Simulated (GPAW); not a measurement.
Runs of GPAW 26.7.0 on PtSe2 (Sudovikovite). Symmetry: P-3m1, No. 164, trigonal system. The conventional cell has a = 3.724 Å, b = 3.724 Å, c = 5.062 Å, α = 90.00°, β = 90.00°, γ = 120.00°. Around Pt (site symmetry -3m) lie 6 Se at 2.49 Å. Around Se (site symmetry 3m) lie 3 Pt at 2.49 Å. 

```csv
task,level,potentials or basis,spin,cell,k mesh,band path,band points,spin axis theta (degrees),spin axis phi (degrees),optimizer,pressure (GPa),largest force (eV/Å)
band structure,r4SCAN,"GPAW PAW data sets (gpaw-data 1.2.1), pw","SOC, no magnetisation",as given,6 × 6 × 4,"GMKGALHA,LM,KH",60,54.7,45,-,3.7,(a)
band structure,rSCAN,"GPAW PAW data sets (gpaw-data 1.2.1), pw","SOC, no magnetisation",as given,6 × 6 × 4,"GMKGALHA,LM,KH",80,0,0,-,(b),(c)
relaxation of cell and atoms,revPBE+D3(BJ),"the program's PAW data sets (release 1.2.1) made for this functional, pw",off,relaxed,6 × 6 × 4,-,-,-,-,LBFGS,0.2,0.03
band structure,C09-vdW,"GPAW PAW data sets (gpaw-data 1.2.1), pw","SOC, no magnetisation",as given,6 × 6 × 4,"GMKGALHA,LM,KH",80,90,0,-,-,0.77
band structure,PBEsol,"PAW data sets generated in the run's folder for this functional, pw","SOC, no magnetisation",as given,8 × 8 × 5,"GMKGALHA,LM,KH",60,54.7,45,-,2.2,0.37
band structure,PW91,"PAW data sets generated in the run's folder for this functional, pw","SOC, no magnetisation",as given,6 × 6 × 4,"GMKGALHA,LM,KH",80,0,0,-,7.4,0.64
```

Alike in all rows: cutoff (eV) 600; smearing fermi-dirac 0.05 eV.

Question: Estimate the missing entries.

Answer: (a) 0.28; (b) 5.1; (c) 0.39.

Caveats: spin-orbit coupling was added after a scalar SCF, so levels and gaps hold it while energy, forces, pressure and moments don't (some runs); the PAW data sets were made with another functional, which shifts forces and pressure a little (some runs); the real-space grid changes only in steps as the cell moves (some runs); pairwise dispersion overbinds metals, which lowers pressure and volume (some runs).

Wall times with 3 atoms in the input: PW91 band structure, 32 s; C09-vdW band structure, 49 s; PBEsol band structure, 1.7 min; r4SCAN band structure, 2.1 min; rSCAN band structure, 2.3 min; revPBE+D3(BJ) cell relaxation, 2.4 min. They ran on one thread of various AMD EPYC and Arm Neoverse processors. The times give a sense of scale, and aren't a controlled comparison. The hosts were shared with other jobs, which can slow a run.
